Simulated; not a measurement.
A run of the program:

input.yaml

```yaml
crystal:
  lattice:
    - [3.91, 0.0, 0.0]
    - [-1.955, 3.3861593288, 0.0]
    - [0.0, 0.0, 6.42]
  atoms:
    - { symbol: Cu, position: [0.6666666667, 0.3333333333, 0.5] }
    - { symbol: Cu, position: [0.3333333333, 0.6666666667, 0.0] }
    - { symbol: Cl, position: [0.6666666667, 0.3333333333, 0.885] }
    - { symbol: Cl, position: [0.3333333333, 0.6666666667, 0.385] }
kpoints:
  mp_grid: { grid: [8, 8, 4] }
scf:
  occupations: { method: fermi_dirac, width: 0.05 }
hamiltonian:
  xc: pbesol
  pseudopotentials: { kind: all_electron, lapw: { basis_error: 0.002 } }
output:
  forces: true
  stress: true
relax:
  f_tol: 0.01
  max_steps: 60
  cell: { p_target: 5 }
```

Potentials or basis: all-electron LAPW, scalar-relativistic.

The run is started by

```bash
$ dft run input.yaml --threads 2 --pin off --max-ram 8192MiB --backend cpu --events-out ev --progress --plain --runs-dir out
```

Hardware: 2 threads of Intel(R) Xeon(R) Platinum 8375C CPU @ 2.90GHz (Ice Lake), on a shared host.

**Question.** How long does it take, and how much memory?

**Answer.** It took 84 s on 2 threads of Intel(R) Xeon(R) Platinum 8375C CPU @ 2.90GHz (Ice Lake), on a shared host, peak memory 0.45 GiB. Counts: scf iterations 46, plane waves 881, k points 30, bands 41, ion steps 7.
